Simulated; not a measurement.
## ZrC: the effect of functional

The system is ZrC.

```
Zr C
1.0
     3.39148    0.00000    0.00000
    -1.69574    2.93710    0.00000
     0.00000    0.00000    5.29005
Zr C
2 2
Cartesian
  1.6957 0.9790 3.9675
  0.0000 1.9581 1.3225
  0.0000 0.0000 2.6450
  0.0000 0.0000 0.0000
```

The cell comes from a database or a generator and needn't be the stable form of this composition.

Alike in all runs:

```yaml
Program: an electronic-structure code
Task: band structure
Potentials_or_basis: all-electron LAPW, scalar-relativistic
Basis_error_allowed: 0.002 eV/atom
k_mesh: 9 × 9 × 5
Occupations: fermi-dirac, width 0.05 eV
Spin: no spin polarisation
```

| functional | cutoff | pressure (GPa) |
| --- | --- | --- |
| PBEsol | 235 eV (chosen from the basis error) | ? |
| LDA | 234 eV (chosen from the basis error) | -11.7 |
| r2SCAN | 235 eV (chosen from the basis error) | -2.2 |

**Question.** What does the run with functional PBEsol give?

**Answer.** Pressure -7.8 GPa.

Wall times with 4 atoms in the input: PBEsol band structure, 12 s; LDA band structure, 12 s; r2SCAN band structure, 15 s. They ran on 2 threads of Arm Neoverse V2. Each time covers all that its run computed. The hosts were shared with other jobs. The program was a development build.
